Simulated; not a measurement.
**Ca2CuO3**

The computed numbers are results of PBE, scalar-relativistic (collinear spin) in a plane-wave PAW code at 420 eV, Γ-centred 12×12×12 mesh, 0.05 eV Gaussian smearing. The datasets are the program's generated set soft_2.

```
Ca Cu O
1.0
    -1.64492    1.91519    6.08572
     1.64492   -1.91519    6.08572
     1.64492    1.91519   -6.08572
Ca Cu O
2 1 3
Direct
  0.85090 0.35090 0.50000
  0.14910 0.64910 0.50000
  0.50000 0.00000 0.50000
  0.66061 0.16061 0.50000
  0.33939 0.83939 0.50000
  0.00000 0.00000 0.00000
```

The chain of runs began from a cell as deposited in COD, expanded in volume.

Magnetic state: non-magnetic, site spin moments none.

The run above is the reference. The same cell was run again with other input settings; several of them aren't fit for production, so the rows show the settings' effect and aren't properties of the material.

| keys changed | outcome | ΔE (meV/atom) | P (GPa) | gap on the mesh (eV) | cell moment (μB) | largest force component (eV/Å) | SCF iterations | rough core-seconds | new warnings |
| --- | --- | --- | --- | --- | --- | --- | --- | --- | --- |
| none (reference) | converged | 0.0 | 0.0 | metal | 0.00 | 0.001 | – | – | – |
| basis.xc_grid: 1 | converged | 0.0 | 0.0 | metal | 0.00 | 0.002 | 23 | 170 | – |
| hamiltonian.hubbard: {"sites": [{"species": "Cu", "l": "d", "u_eff": 8.0}], "double_counting": "fll"}; scf.initial_density.chi_scale: 0.0; kpoints.mp_grid.grid: [12, 12, 12] → [8, 8, 8] | converged | – | 1.8 | metal | 0.98 | 0.430 | 36 | 230 | filled band counts differ across k points |
| hamiltonian.hubbard: {"sites": [{"species": "Cu", "l": "d", "u_eff": 8.0}], "double_counting": "fll"}; scf.occupations.method: "gaussian" → "fermi_dirac"; scf.occupations.width: 0.05 → 0.2 | converged | – | 1.7 | metal | 0.00 | 0.450 | 23 | 170 | filled band counts differ across k points |
| hamiltonian.pseudopotentials: {"kind": "paw", "source": "jth"} | converged | – | -0.1 | metal | 0.00 | 0.006 | 24 | 160 | cutoff below recommended; radial quadrature taken |
| basis.xc_grid: 2 | converged | 0.0 | 0.0 | metal | 0.00 | 0.001 | 23 | 170 | – |
| basis.ecutrho_ratio: 4 → 12 | converged | 0.0 | 0.0 | metal | 0.00 | 0.001 | 23 | 270 | – |

ΔE is the energy with the smearing extrapolated to zero. It is left out where the change alters the Hamiltonian or the spin treatment. The varied runs start from atomic densities (corrected by the program's trained start where that serves), with the default search for lower states unless a row changes it.

(1) What happens with these changes: hamiltonian.hubbard: {"sites": [{"species": "Cu", "l": "d", "u_eff": 3.0}], "double_counting": "fll"}; scf.lower_state_search: "light"?

Answer:

(1) outcome converged, P (GPa) 0.5, gap on the mesh (eV) metal, cell moment (μB) 0.14, largest force component (eV/Å) 0.141, SCF iterations 20, rough core-seconds 150, new warnings filled band counts differ across k points.

Other pseudopotential files need their own cutoff; where it is too low, pressure and moments show the cutoff and not the files.

1 further run (cut off, refused for memory, with changed atoms or starts, or in doubt) is left out.

Of the reference: The starting moments died out; a magnetic state reached from other starts isn't excluded. No antiparallel order was tried, and in such compounds it can hold moments and open a gap where a parallel start collapses.

Hardware used for the timed runs behind this: 4 threads of Arm Neoverse V2. The hosts were shared with other jobs. The program was a development build.
